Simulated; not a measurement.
## GdZn under changes of volume

One of the cells (23.680 Å³/atom); the others are scaled copies at fixed shape and fractional positions:

```
CELL_PARAMETERS angstrom
3.61800 0.00000 0.00000
0.00000 3.61800 0.00000
0.00000 0.00000 3.61800
ATOMIC_POSITIONS crystal
Gd 0.00000 0.00000 0.00000
Zn 0.50000 0.50000 0.50000
```

| Property | Result |
| --- | --- |
| Program | unnamed code |
| Functional | r2SCAN |
| Potentials or basis | built-in PAW |
| Cutoff | 500 eV (not typed: the program's choice for these potentials) |
| k mesh | 7 × 7 × 7 |
| Occupations | fermi-dirac, width 0.05 eV |
| Spin | collinear spin, ferromagnetic start |
| Starting moments | [7.0, 0.0] μB |

```csv
volume (Å³/atom),energy over the lowest point (meV/atom),pressure (GPa)
22.259,5.12,2.3
22.732,0.53,0.8
23.206,0.00,-0.5
23.680,?,?
24.153,9.52,-2.7
24.627,18.88,-3.6
25.100,30.91,-4.5
```

Question: What does the run at 23.680 Å³/atom give?

Answer: Energy over the lowest point 3.11 meV/atom; pressure -1.6 GPa.

Worked out: A Birch-Murnaghan fit of order 3 (a polynomial in V^(-2/3)) to the other rows has its minimum at 23.03 Å³/atom with B0 = V·E''(V) = 62 GPa and B' = 4.1. It gives 3.12 meV/atom at 23.680 Å³/atom, against the run's 3.11, and -dE/dV = -1.6 GPa, against -1.6.

Energies are extrapolated to zero smearing.

Caveats: the magnetic or orbital state may not be the lowest; without U or exact exchange the f levels are misplaced, which can shift volumes; the PAW data sets come from PBE, with cores solved anew for the run's functional, which leaves a small shift of forces and pressure.

Timing: 7 timed runs behind this (r2SCAN single point; inputs of 2 atoms) took 15 to 19 s of wall time each (median 17 s), on 2 threads of Intel Xeon at 2.5 GHz (Skylake/Cascade Lake). Launch command: `dft run input.yaml --threads 2 --pin off --max-ram 5632MiB --backend cpu --events-out ev --progress --plain --runs-dir out`. The hosts were shared, so the times are rough. The program was a development build.
